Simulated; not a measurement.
# K$_{3}$Sb: generalised stacking fault

The calculation used an electronic-structure code, DFT PBE, scalar-relativistic, plane waves, PAW. Settings: plane waves to 420 eV, k-mesh 6×6×3 (Γ-centred), Gaussian smearing 0.03 eV. Spin–orbit coupling is left out, which matters for the heavy elements here. No spin polarisation. Energies are free energies at this smearing, counted from the undisturbed cell; pressure is positive in compression.

Zero of the scan (relaxed at this level; it needn't be the usual structure):

```yaml
crystal:
  lattice:
    - [-6.12311, 0.00000, 0.00000]
    - [-3.06156, -5.30277, 0.00000]
    - [0.00000, 0.00000, 10.87231]
  atoms:
    - { symbol: K, position: [0.00000, 0.00000, 0.08440] }
    - { symbol: K, position: [0.00000, 0.00000, 0.58440] }
    - { symbol: K, position: [0.33333, 0.33333, 0.41555] }
    - { symbol: K, position: [0.66667, 0.66667, 0.91555] }
    - { symbol: K, position: [0.33333, 0.33333, 0.75325] }
    - { symbol: K, position: [0.66667, 0.66667, 0.25325] }
    - { symbol: Sb, position: [0.33333, 0.33333, 0.08440] }
    - { symbol: Sb, position: [0.66667, 0.66667, 0.58440] }
```

The cut lies on the cell's a–b face, a (0 0 1) plane (indices in the standard cell, whose axes needn't be the Cartesian ones shown) of area 32.47 Å², between layers 1.84 Å apart. Vector c is tilted by f times 1·a + 0·b (length 6.123 Å) with the atoms' Cartesian places fixed: one unrelaxed fault a cell.

| f | γ (mJ/m²) | shear traction, the slope of γ along the slip (GPa) | gap on the mesh (eV) |
| --- | --- | --- | --- |
| 0.0000 | 0 | 0.0 | 0.39 |
| 0.1000 | 47 | 1.7 | 0.34 |
| 0.2000 | 227 | 4.4 | 0.30 |
| 0.3000 | 597 | 7.5 | 0.22 |
| 0.4000 | 1071 | 6.9 | 0.11 |
| 0.5000 | 1308 | 0.0 | 0.08 |

By symmetry 0.6000 repeats 0.4000, 0.8000 repeats 0.2000, 0.7000 repeats 0.3000, 0.9000 repeats 0.1000 in energy, with the opposite slope along the path.

Cost: 6 runs of about 7.2 core-minutes in all, on Arm Neoverse V2 (shared hosts).